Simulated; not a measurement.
# TaSe2 (P-3m1): settings compared

One crystal, TaSe2, is run at these levels: PBEsol+D3(BJ), PBEsol+D4; tasks: relaxation of cell and atoms.

Everything below comes from runs of the program. Logs are shortened: lines on timing, memory, paths and dates and some standing lists are left out, and cuts for length are marked.

## Step 1: The crystal as given

Symmetry: P-3m1, No. 164, trigonal system. The conventional cell has a = 3.510 Å, b = 3.510 Å, c = 6.600 Å, α = 90.00°, β = 90.00°, γ = 120.00°. Ta (site symmetry -3m) is surrounded by 6 Se at 2.60 Å. Se (site symmetry 3m) is surrounded by 3 Ta at 2.60 Å.

The cell is a database's computed one.

## Step 2: Relaxation of cell and atoms, PBEsol+D3(BJ)

Contents of input.yaml:

```yaml
crystal:
  lattice:
    - [3.5098476785, 0.0, 0.0]
    - [-1.7549238393, 3.039617253, 0.0]
    - [0.0, 0.0, 6.59959885]
  atoms:
    - { symbol: Ta, position: [0.0, 0.0, 0.0] }
    - { symbol: Se, position: [0.3333333333, 0.6666666667, 0.24660727] }
    - { symbol: Se, position: [0.6666666667, 0.3333333333, 0.75339273] }
hamiltonian:
  xc: pbesol
  pseudopotentials: { kind: paw }
  dispersion: d3bj
kpoints:
  mp_grid: { grid: [9, 9, 4] }
scf:
  occupations: { method: fermi_dirac, width: 0.05 }
output:
  forces: true
  stress: true
  write_density: true
  write_potential: true
  elf: true
  volumetric_format: npy
relax:
  f_tol: 0.01
  max_steps: 40
  cell: { stress_tol: 0.05 }
```

Potentials or basis: built-in PAW.

Launch:

```sh
dft run input.yaml --threads 2 --pin off --max-ram 5632MiB --backend cpu --events-out ev --progress --plain --runs-dir out
```

Standard output:

```text
Warning: RAYON_NUM_THREADS=2 ignored (pool sized by the plan → 2); use --threads N
Engine: dft, x86_64-unknown-linux-gnu
Pseudopotentials: kind: paw
Pseudopotential: Ta, paw, valence charge 13, recommended cutoff 420 eV (normal), Ta.paw
Pseudopotential: Se, paw, valence charge 16, recommended cutoff 420 eV (normal), Se.paw
Functional definition: PBEsol
  exchange = pbesol_x
  correlation = pbesol_c
Crystal: 3 atoms, lattice volume = 70.408 Å³
Basis set: ecut = 420 eV, 1349 PW (Γ), exchange–correlation on 48×48×90 points (8 copies of the dense FFT grid, shifted against one another)
Bands: 27, of which v1, the nominal top of the filled ones, is band 23 counted from 1 (22 counted from 0)
Symmetry: 12 space group operations
Space group: P-3m1 (ITA 164), of the structure as read, at distance tolerance 4.1e-5 Å
k-points: 43 of 324
Non-local potential: Ta, projectors of the file, l = 0: 3, l = 1: 2, l = 2: 2, l = 3: 1
Non-local potential: Se, projectors of the file, l = 0: 2, l = 1: 2, l = 2: 3, l = 3: 1
PAW form: soft (Blöchl's): semilocal exchange-correlation on the pseudo side does not see the compensation charge
PAW frozen core: Ta, regenerated for the run's functional, and the local potential with it (the file was generated under x = pbe(κ = 0.804, μ = 0.2195149727645171), c = pbe(β = 0.06672455060314922))
PAW frozen core: Se, regenerated for the run's functional, and the local potential with it (the file was generated under x = pbe(κ = 0.804, μ = 0.2195149727645171), c = pbe(β = 0.06672455060314922))
PAW one-centre angular grid: Ta, 590 points (default); XC on 64 Gauss nodes
PAW one-centre angular grid: Se, 590 points (default); XC on 64 Gauss nodes
Initial density: superposition of atomic densities (neutral atoms: chi_scale 0, normalization atom), corrected by the library's trained network
Initial wavefunctions: pseudopotential atomic-orbital guess
Functional: x = pbesol(κ = 0.804, μ = 0.12345679012345678), c = pbesol(β = 0.046)
SCF iter   1: F=—  HF=-20658.486135 eV  |F-HF|=—  |Δ(HF+E_count)|=         —  Δρ=3.01e-3  dr2=8.76e-3  ethr=1.77e-3  ⟨swp⟩=5.8  Hψ=4796  notcnv=0
preconditioner: auto → LDOS  [metal: Δε(μ)=0.025 eV  Ē_g=8.197 eV  σ=0.050 eV  W_gap=0.12  n_scr=22 (ndim 8)  ℏωp=18.2 eV  f_vac=0.097  D(μ)=2.22/eV (n_scr^D=22)  β→1.0]
SCF iter   2: F=—  HF=-20658.485442 eV  |F-HF|=—  |Δ(HF+E_count)|=   6.93e-4  Δρ=9.49e-4  dr2=4.44e-4  ethr=1.95e-5  ⟨swp⟩=2.0  Hψ=2623  notcnv=0
SCF iter   3: F=—  HF=-20658.484915 eV  |F-HF|=—  |Δ(HF+E_count)|=   5.28e-4  Δρ=3.89e-4  dr2=2.34e-4  ethr=9.87e-7  ⟨swp⟩=2.0  Hψ=2089  notcnv=0
SCF iter   4: F=—  HF=-20658.484825 eV  |F-HF|=—  |Δ(HF+E_count)|=   8.98e-5  Δρ=1.34e-4  dr2=1.94e-5  ethr=5.20e-7  ⟨swp⟩=2.0  Hψ=2084  notcnv=0
SCF iter   5: F=—  HF=-20658.484827 eV  |F-HF|=—  |Δ(HF+E_count)|=   2.05e-6  Δρ=3.26e-5  dr2=1.06e-6  ethr=4.31e-8  ⟨swp⟩=2.0  Hψ=2088  notcnv=0
SCF iter   6: F=-20658.484826 eV  HF=-20658.484827 eV  |F-HF|=6.74e-8  |Δ(HF+E_count)|=   2.10e-7  Δρ=7.84e-6  dr2=8.74e-8  ethr=2.22e-10  ⟨swp⟩=6.9  Hψ=7729  notcnv=0
SCF 1 converged in 6 iterations: F = -20658.484826 eV  dr2 = 8.74e-8
relax step   1: F+E_penalty+E_count = -20658.48482647 eV  Δ(F+E_penalty+E_count) = +0.000e0 eV  max|allowed force component| = 3.817e-2 eV/Å  Δτ_max = 0.0000 Å  P = -5.379 GPa  Ω = 70.408 Å³  (6 SCF iters, dr2 threshold 1.00e-7 eV, accepted)
Crystal: 3 atoms, lattice volume = 61.640 Å³
Basis set: ecut = 420 eV, 1209 PW (Γ), exchange–correlation on 48×48×90 points (8 copies of the dense FFT grid, shifted against one another)
Initial density: handed on by an earlier stage of this run
Initial wavefunctions: those handed on with the density
SCF iter   1: F=—  HF=-20658.945609 eV  |F-HF|=—  |Δ(HF+E_count)|=         —  Δρ=2.47e-2  dr2=1.81e0  ethr=3.10e-3  ⟨swp⟩=4.9  Hψ=4310  notcnv=0
preconditioner: auto → LDOS  [metal: Δε(μ)=0.010 eV  Ē_g=8.439 eV  σ=0.050 eV  W_gap=0.05  n_scr=22 (ndim 8)  ℏωp=19.5 eV  f_vac=0.020  D(μ)=1.59/eV (n_scr^D=4)  β→1.0]
SCF iter   2: F=—  HF=-20658.798993 eV  |F-HF|=—  |Δ(HF+E_count)|=   1.47e-1  Δρ=1.64e-2  dr2=6.67e-1  ethr=3.10e-3  ⟨swp⟩=2.9  Hψ=1955  notcnv=0  defer=1
SCF iter   3: F=—  HF=-20658.676652 eV  |F-HF|=—  |Δ(HF+E_count)|=   1.22e-1  Δρ=2.64e-3  dr2=6.03e-3  ethr=1.48e-3  ⟨swp⟩=2.2  Hψ=1646  notcnv=0  defer=1
SCF iter   4: F=—  HF=-20658.674872 eV  |F-HF|=—  |Δ(HF+E_count)|=   1.78e-3  Δρ=6.57e-4  dr2=1.93e-4  ethr=1.34e-5  ⟨swp⟩=2.8  Hψ=2303  notcnv=0  defer=1
SCF iter   5: F=—  HF=-20658.674857 eV  |F-HF|=—  |Δ(HF+E_count)|=   1.49e-5  Δρ=9.52e-5  dr2=4.27e-6  ethr=4.28e-7  ⟨swp⟩=2.0  Hψ=2072  notcnv=0  defer=1
SCF iter   6: F=—  HF=-20658.674854 eV  |F-HF|=—  |Δ(HF+E_count)|=   2.59e-6  Δρ=3.46e-5  dr2=6.51e-7  ethr=6.67e-10  ⟨swp⟩=9.7  Hψ=10428  notcnv=0
SCF iter   7: F=-20658.674854 eV  HF=-20658.674854 eV  |F-HF|=4.75e-9  |Δ(HF+E_count)|=   3.62e-8  Δρ=8.65e-6  dr2=2.60e-8  ethr=6.67e-10  ⟨swp⟩=8.8  Hψ=8840  notcnv=0
[... 47 lines left out ...]
SCF iter   2: F=—  HF=-20658.735301 eV  |F-HF|=—  |Δ(HF+E_count)|=   6.94e-5  Δρ=3.40e-4  dr2=1.24e-4  ethr=9.19e-7  ⟨swp⟩=1.1  Hψ=1166  notcnv=0
SCF iter   3: F=—  HF=-20658.735266 eV  |F-HF|=—  |Δ(HF+E_count)|=   3.52e-5  Δρ=7.68e-5  dr2=1.47e-5  ethr=2.75e-7  ⟨swp⟩=2.9  Hψ=2032  notcnv=0
SCF iter   4: F=—  HF=-20658.735263 eV  |F-HF|=—  |Δ(HF+E_count)|=   2.16e-6  Δρ=4.84e-5  dr2=2.60e-6  ethr=3.26e-8  ⟨swp⟩=2.0  Hψ=2082  notcnv=0
SCF iter   5: F=—  HF=-20658.735263 eV  |F-HF|=—  |Δ(HF+E_count)|=   5.01e-7  Δρ=1.53e-5  dr2=3.20e-7  ethr=5.77e-9  ⟨swp⟩=2.0  Hψ=2001  notcnv=0
SCF iter   6: F=-20658.735263 eV  HF=-20658.735263 eV  |F-HF|=2.37e-8  |Δ(HF+E_count)|=   2.21e-9  Δρ=6.46e-6  dr2=5.28e-8  ethr=6.67e-10  ⟨swp⟩=8.9  Hψ=8615  notcnv=0
SCF 6 converged in 6 iterations: F = -20658.735263 eV  dr2 = 5.28e-8
relax step   6: F+E_penalty+E_count = -20658.73526285 eV  Δ(F+E_penalty+E_count) = -3.638e-4 eV  max|allowed force component| = 9.361e-3 eV/Å  Δτ_max = 0.0061 Å  P = -0.056 GPa  Ω = 58.938 Å³  energy of the carried Pulay correction = +2.073e-3 eV  (6 SCF iters, dr2 threshold 3.00e-7 eV, accepted)
Crystal: 3 atoms, lattice volume = 58.920 Å³
iter 1 solved again at ethr=3.18e-9 eV; its pass at ethr=3.10e-3 eV (dr2=1.43e-6 eV) is discarded
SCF iter   1: F=—  HF=-20658.735280 eV  |F-HF|=—  |Δ(HF+E_count)|=         —  Δρ=3.72e-5  dr2=1.60e-6  ethr=3.18e-9  ⟨swp⟩=3.3  Hψ=6283  notcnv=0
preconditioner: auto → Kerker (q_TF=auto, 2.608 Å⁻¹)  [metal: Δε(μ)=0.082 eV  Ē_g=8.682 eV  σ=0.050 eV  W_gap=0.37  n_scr=22 (ndim 8)  ℏωp=19.9 eV  f_vac=0.010  D(μ)=1.35/eV (n_scr^D=2)]
SCF iter   2: F=—  HF=-20658.735275 eV  |F-HF|=—  |Δ(HF+E_count)|=   4.63e-6  Δρ=2.09e-5  dr2=4.51e-7  ethr=3.18e-9  ⟨swp⟩=1.6  Hψ=1194  notcnv=0
SCF iter   3: F=—  HF=-20658.735275 eV  |F-HF|=—  |Δ(HF+E_count)|=   8.36e-8  Δρ=5.24e-6  dr2=4.69e-8  ethr=1.00e-9  ⟨swp⟩=2.0  Hψ=1354  notcnv=0
SCF iter   4: F=-20658.735275 eV  HF=-20658.735275 eV  |F-HF|=1.81e-9  |Δ(HF+E_count)|=   1.74e-9  Δρ=2.10e-6  dr2=5.79e-9  ethr=6.23e-11  ⟨swp⟩=7.9  Hψ=7285  notcnv=0
SCF 7 converged in 4 iterations: F = -20658.735275 eV  dr2 = 5.79e-9
relax step   7: F+E_penalty+E_count = -20658.73527533 eV  Δ(F+E_penalty+E_count) = -1.248e-5 eV  max|allowed force component| = 2.975e-4 eV/Å  Δτ_max = 0.0001 Å  P = +0.003 GPa  Ω = 58.920 Å³  energy of the carried Pulay correction = +2.077e-3 eV  (4 SCF iters, dr2 threshold 2.80e-8 eV, accepted)
Basis set: ecut = 420 eV, 1159 PW (Γ), exchange–correlation on 48×48×80 points (8 copies of the dense FFT grid, shifted against one another)
Initial wavefunctions: pseudopotential atomic-orbital guess (no wavefunctions were taken with the density)
iter 1 solved again at ethr=3.71e-8 eV; its pass at ethr=3.10e-3 eV (dr2=1.67e-5 eV) is discarded
SCF iter   1: F=—  HF=-20658.733909 eV  |F-HF|=—  |Δ(HF+E_count)|=         —  Δρ=1.24e-4  dr2=9.67e-7  ethr=3.71e-8  ⟨swp⟩=3.5  Hψ=8058  notcnv=0
SCF iter   2: F=—  HF=-20658.733909 eV  |F-HF|=—  |Δ(HF+E_count)|=   7.53e-7  Δρ=6.84e-5  dr2=5.38e-7  ethr=2.15e-9  ⟨swp⟩=2.0  Hψ=2087  notcnv=0
SCF iter   3: F=—  HF=-20658.733909 eV  |F-HF|=—  |Δ(HF+E_count)|=   5.11e-7  Δρ=2.49e-5  dr2=7.25e-8  ethr=1.20e-9  ⟨swp⟩=2.2  Hψ=1926  notcnv=0
SCF iter   4: F=—  HF=-20658.733909 eV  |F-HF|=—  |Δ(HF+E_count)|=   4.96e-8  Δρ=3.50e-6  dr2=3.79e-9  ethr=1.61e-10  ⟨swp⟩=3.0  Hψ=2139  notcnv=0
SCF iter   5: F=—  HF=-20658.733909 eV  |F-HF|=—  |Δ(HF+E_count)|=   1.80e-9  Δρ=6.34e-7  dr2=1.64e-10  ethr=8.42e-12  ⟨swp⟩=2.7  Hψ=2117  notcnv=0
SCF iter   6: F=-20658.733909 eV  HF=-20658.733909 eV  |F-HF|=1.09e-11  |Δ(HF+E_count)|=  5.46e-11  Δρ=9.11e-8  dr2=1.15e-11  ethr=1.00e-12  ⟨swp⟩=6.0  Hψ=5749  notcnv=0
SCF 8 converged in 6 iterations: F = -20658.733909 eV  dr2 = 1.15e-11
relax step   8: F+E_penalty+E_count = -20658.73390922 eV  Δ(F+E_penalty+E_count) = +1.366e-3 eV  max|allowed force component| = 5.066e-4 eV/Å  Δτ_max = 0.0000 Å  P = -0.012 GPa  Ω = 58.920 Å³  stress off target by 1.51e-2 GPa  SCF on the basis re-selected at this cell (its energy is not comparable with the rows above)  (6 SCF iters)
basis re-selected at this cell: Δ(F+E_penalty+E_count) = +1.366e-3 eV, ΔP = -0.014 GPa vs the last step (what re-selecting the basis moved, of the pressure what is left beyond the Pulay correction that the steps carried, after the strain that the cell walked since its last selection, with what the two solves' SCF thresholds leave and, on support functions, any second-order correction that the steps lacked; it is no measure of the basis error at this ecutwfc). The dense FFT grid was sized anew with the basis: this SCF ran on 24×24×40 points, the steps before it on 24×24×45, so part of this shift can come from that change (see relax.cell in the input reference). This SCF's stress stands 1.51e-2 GPa from its target on what of the cell is left free (relax.cell.stress_tol is 5.00e-2 GPa) and its largest allowed force component is 5.07e-4 eV/Å (relax.f_tol is 1.00e-2 eV/Å): within both
SCF converged after 6 iterations
Free energy (F): -20658.733909 eV
Harris-Foulkes:  -20658.733909 eV  (|F-HF|=1.09e-11)
Internal energy: -20658.722713 eV  (E = F + TS)
E sigma→0 (E₀):  -20658.728311 eV
Entropy (-TS):   -0.011196 eV (-3.732 meV/atom)
Fermi energy:    13.635452 eV
--- Per-component energies (eV) ---
  E_band       = -795.080010
  E_kinetic    = 607.020348
  E_local      = -5022.994048  (includes V_loc(G=0)·N_el)
  E_nonlocal   = -1167.788071
  E_hartree    = 2435.765384
  E_xc         = -425.884586
  E_vxc        = -402.944753  (∫ρ·V_xc dr)
  E_paw        = -12008.389932  (= ΣΔE_a)
  E_vpaw       = 320.096715  (= ΣTr[D̂ρ^β])
  E_aug_tail   = -0.001032  (compensation charges beyond the density's cutoff)
  E_ewald      = -5077.260389
  E_disp       = -1.420935  (pairwise vdW)
  E_core_change = 2.230547  (= ΣΔE_core)
  E_smearing   = -0.011196  (= −TS)
  E_closure    = 0.000000  (closes the sum)
  Σ components = -20658.733909   (vs F -20658.733909, Δ=0.00e0)
--- Forces (eV/Å), atoms counted from 1 ---
  atom   1  Ta     0.00000000    -0.00000000     0.00000000
  atom   2  Se     0.00000000     0.00000000     0.00050665
  atom   3  Se    -0.00000000    -0.00000000    -0.00050665
  max |Σ_I F_I| component: 2.31e-18 eV/Å
--- Stress (GPa, compression-positive) ---
       -0.010215       0.000000      -0.000000
        0.000000      -0.010215       0.000000
       -0.000000       0.000000      -0.015079
  P = ⅓ Tr σ = -0.0118 GPa (-0.118 kbar)
--- Band table (eV; the first three rows and the last of 43) ---
  k-point 0: bands = ["-54.8927", "-34.3688", "-34.3688", "-34.3671", "-34.3671", "-34.3603", "-34.3596", "-34.3580", "-34.3580", "-34.3577", "-34.3577", "-21.4001", "-21.3515", "-21.3515", "-1.7852", "0.2070", "6.2101", "10.5840", "10.5840", "13.0578", "13.1105", "13.9107", "13.9107", "13.9268", "13.9268", "17.2785", "17.2785"]
  k-point 1: bands = ["-54.8927", "-34.3690", "-34.3690", "-34.3669", "-34.3669", "-34.3602", "-34.3597", "-34.3581", "-34.3581", "-34.3576", "-34.3576", "-21.4003", "-21.3515", "-21.3515", "-1.5730", "-0.1898", "6.9338", "10.6268", "10.6268", "11.0968", "13.7014", "13.7014", "13.9072", "13.9072", "14.2119", "17.6591", "17.6591"]
  k-point 2: bands = ["-54.8927", "-34.3692", "-34.3692", "-34.3667", "-34.3667", "-34.3600", "-34.3600", "-34.3582", "-34.3582", "-34.3575", "-34.3575", "-21.4004", "-21.3515", "-21.3515", "-1.1043", "-0.8219", "8.2086", "9.4188", "10.6726", "10.6726", "13.5133", "13.5133", "13.8869", "13.8869", "14.4830", "18.0517", "18.0517"]
  k-point 42: bands = ["-54.8796", "-34.3702", "-34.3684", "-34.3684", "-34.3661", "-34.3581", "-34.3581", "-34.3568", "-34.3566", "-34.3566", "-34.3563", "-21.5380", "-21.5380", "-21.3338", "0.6099", "0.6099", "8.1744", "8.1744", "8.4493", "9.3264", "10.2905", "10.2905", "14.5242", "14.5242", "15.3632", "18.9630", "18.9630"]
--- Relaxed structure (7 steps of the walk, 6 accepted, 1 SCFs on fresh bases) ---
  F+E_penalty+E_count = -20658.73390922 eV   max|allowed force component| = 5.066e-4 eV/Å   (the final SCF, on the basis selected at the relaxed cell)
  cell:  # Å, volume = 58.9200 Å³
    - [3.3728965778261, 2.7741147186511795e-11, -1.0913463317512544e-33]
    - [-1.6864482889370747, 2.921014120721129, -2.140702268792856e-35]
    - [-2.0520685384881834e-33, -1.23124112309291e-33, 5.980345554415174]
  atoms:
    - { symbol: Ta, position: [5.058608610030803e-35, 1.4080208015156562e-34, 4.380881109606653e-20] }
    - { symbol: Se, position: [0.33333333333333337, 0.6666666666666666, 0.28005490811099026] }
    - { symbol: Se, position: [0.6666666666666666, 0.33333333333333337, 0.7199450918890097] }
```

It took 19 s on 2 threads of Intel Xeon Platinum 8175M at 2.50GHz (Skylake/Cascade Lake), shared host; peak memory 0.47 GiB.

Results:

```yaml
Free_energy: -20658.7339 eV
Relaxed_volume: 19.64 Å³/atom
Relaxed_cell: a = 3.373 Å, b = 3.373 Å, c = 5.980 Å, α = 90.00°, β = 90.00°, γ = 120.00°
Space_group_after_relaxing_to_0.05_Å: P-3m1 (No. 164)
Energy_gained_by_relaxing: 83.0 meV/atom
Ionic_steps: 7
Pressure_after_relaxing: 0.0 GPa
Band_gap_on_the_k_mesh: none (metal or under the smearing width)
```

The path:
```csv
step,energy change (eV),largest force (eV/Å),volume (Å³)
1,0.0000,0.0382,70.41
2,-0.1900,0.1496,61.64
3,-0.2450,0.0331,59.06
4,-0.2501,0.0001,59.12
5,-0.2504,0.0094,58.94
6,-0.2504,0.0003,58.92
7,-0.2491,0.0005,58.92
```

Final structure:
```xyz
3
Lattice="3.3729 0.0000 0.0000 -1.6864 2.9210 0.0000 0.0000 0.0000 5.9803" Properties=species:S:1:pos:R:3 pbc="T T T"
Ta    0.0000    0.0000    0.0000
Se    0.0000    1.9473    1.6748
Se    1.6864    0.9737    4.3055
```

Levels at points of the mesh, in eV from the Fermi level:
```
            k point  band 20  band 21  band 22  band 23  band 24  band 25  band 26  band 27
 (0.00, 0.00, 0.00)    -0.58    -0.52     0.28     0.28     0.29     0.29     3.64     3.64
(0.00, 0.00, -0.50)    -2.96    -0.12    -0.12     0.25     0.25     0.85     4.42     4.42
```

Caveat: the volume moved by over 15 %; the plane-wave basis is chosen anew once the cell has moved, so the energies of steps on either side of that aren't comparable; the PAW data sets come from PBE, with cores solved anew for the run's functional, which leaves a small shift of forces and pressure.

## Step 3: Relaxation of cell and atoms, PBEsol+D4

Edit input.yaml of step 2 so:

```diff
@@ -12,3 +12,3 @@
   pseudopotentials: { kind: paw }
-  dispersion: d3bj
+  dispersion: d4
 kpoints:
@@ -20,6 +20,2 @@
   stress: true
-  write_density: true
-  write_potential: true
-  elf: true
-  volumetric_format: npy
 relax:
```

Potentials or basis: built-in PAW.

Launch:

```sh
dft run input.yaml --threads 2 --pin off --max-ram 5632MiB --backend cpu --events-out ev --progress --plain --runs-dir out
```

It took 17 s on 2 threads of Intel Xeon Platinum 8175M at 2.50GHz (Skylake/Cascade Lake), shared host; peak memory 0.44 GiB.

Results (log left out):

```
Free energy                            : -20658.0318 eV
Relaxed volume                         : 20.40 Å³/atom
Relaxed cell                           : a = 3.398 Å, b = 3.398 Å, c = 6.119 Å, α = 90.00°, β = 90.00°, γ = 120.00°
Space group after relaxing (to 0.05 Å) : P-3m1 (No. 164)
Energy gained by relaxing              : 44.0 meV/atom
Ionic steps                            : 7
Pressure after relaxing                : 0.0 GPa
```

Step by step:
```tsv
step	energy change (eV)	largest force (eV/Å)	volume (Å³)
1	0.0000	0.0316	70.41
2	-0.0951	0.0375	62.14
3	-0.1296	0.0395	62.12
4	-0.1320	0.0454	60.57
5	-0.1328	0.0183	60.86
6	-0.1331	0.0007	61.19
7	-0.1320	0.0004	61.19
```

Final structure:
```yaml
crystal:
  lattice:
    - [3.39822, 0.00000, 0.00000]
    - [-1.69911, 2.94295, 0.00000]
    - [0.00000, 0.00000, 6.11861]
  atoms:
    - { symbol: Ta, position: [0.00000, 0.00000, 0.00000] }
    - { symbol: Se, position: [0.33333, 0.66667, 0.27317] }
    - { symbol: Se, position: [0.66667, 0.33333, 0.72683] }
```

Caveat: the plane-wave basis is chosen anew once the cell has moved, so the energies of steps on either side of that aren't comparable; the PAW data sets come from PBE, with cores solved anew for the run's functional, which leaves a small shift of forces and pressure.
